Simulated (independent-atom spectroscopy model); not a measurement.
## CdCl₂: calculated X-ray and electron spectroscopy data

Density 4.068 g/cm³ (from a cell in the Crystallography Open Database); formula mass 183 g/mol; mass fractions Cd 61.3 %, Cl 38.7 %.

**Core-loss edges.** Simulated for a thin specimen: atoms × partial cross section (first Born approximation, Dirac-Hartree-Slater continuum), single scattering, no white lines or giant resonances. Listed are K, p, d and f edges from 35 to 3200 eV; where a pair is split by more than 0.35 of the window only the lower edge is given, and overlap of windows is ignored.

Conditions: 100 keV beam, collection semi-angle 20 mrad, window 200 eV.

```
edge (eV)  assignment  relative intensity  cross section (b)
       64     Cd N2,3                51.6              70800
      200     Cl L2,3               100.0              68500
      405     Cd M4,5                23.5              32300
      618     Cd M2,3                 2.5               3390
     2822        Cl K               0.061               41.8
```

**Photoelectron survey.** Simulated without chemical shifts from Dirac-Slater cross sections, dipole angular factors and TPP-2M paths; analyser transmission is flat. The TPP-2M gap parameter is set to 0, which shortens the paths if the solid is an insulator. Listed are full shells bound by more than 14 eV, with kinetic energy above 150 eV and area above 1 % of the strongest (a doublet is listed only if both partners pass the cuts on binding and kinetic energy, and then whole if its stronger partner passes 1 %); Auger lines and the 2s levels of N, O and F are left out, and shallow levels are bands in real solids.

Conditions: photon energy 1486.7 eV, 60° between source and analyser.

```
binding energy (eV)  assignment  relative intensity
               18.0       Cl 3s                 4.1
               63.9       Cd 4p                24.2
              109.8       Cd 4s                 7.4
              200.0    Cl 2p3/2                29.1
              202.0    Cl 2p1/2                14.9
              270.0       Cl 2s                33.1
              405.2    Cd 3d5/2               100.0
              411.9    Cd 3d3/2                68.8
              618.4    Cd 3p3/2                63.3
              652.6    Cd 3p1/2                30.4
              772.0       Cd 3s                20.4
```

**Electron mean free paths.** Computed with TPP-2M (inelastic) and free-atom Dirac partial waves (elastic, transport); the effective attenuation length for overlayers is L = λ(1 − 0.738 ω) with albedo ω = λ/(λ + λ_tr). The TPP-2M gap parameter is set to 0, which shortens the paths if the solid is an insulator. Both formulas are extrapolated above 2 keV.

TPP-2M valence count per formula unit: 26; free-electron plasmon energy 21.9 eV.

```csv
energy (eV),inelastic λ (nm),elastic (nm),transport (nm),albedo,attenuation length (nm)
200,0.695,0.637,1.63,0.300,0.541
300,0.882,0.774,2.28,0.279,0.700
629,1.46,1.14,4.87,0.231,1.21
1400,2.68,1.77,13.1,0.170,2.34
2000,3.56,2.19,21.1,0.144,3.18
5000,7.54,3.95,80.2,0.086,7.06
8000,11.2,5.50,167,0.063,10.7
9810,13.3,6.34,229,0.055,12.8
```

**X-ray fluorescence.** Simulated primary fluorescence of a thick homogeneous sample (Sherman equation, xraylib cascade cross sections); no secondary enhancement or detector response. Only a fixed set of main lines is modelled (Kα, Kβ; from Sc Lℓ, Lη, Lα, Lβ1-4,6,15, Lγ1-3; from Gd Mα and Mβ, which are rough), and Siegbahn partners within 80 eV are merged at their weighted mean. Lines under 1 keV or 0.3 % are left out.

Conditions: 22.163 keV photons, incidence 30°, take-off 60° from the surface.

| energy (keV) | assignment | relative intensity | depth (μm) |
| --- | --- | --- | --- |
| 2.622 | Cl Kα1,2 | 100.0 | 3.8 |
| 2.767 | Cd Lℓ | 5.1 | 4.3 |
| 2.816 | Cl Kβ1,3 | 9.6 | 4.5 |
| 2.957 | Cd Lη | 0.80 | 2.2 |
| 3.133 | Cd Lα1,2 | 81.3 | 2.5 |
| 3.317 | Cd Lβ1 | 35.5 | 2.9 |
| 3.389 | Cd Lβ3,4 | 23.5 | 3.1 |
| 3.430 | Cd Lβ6 | 0.73 | 3.2 |
| 3.528 | Cd Lβ2,15 | 11.0 | 3.4 |
| 3.718 | Cd Lγ1 | 2.7 | 2.2 |
| 3.951 | Cd Lγ2,3 | 2.9 | 2.0 |

The depth is the 1/e sampling depth of each line in this geometry.
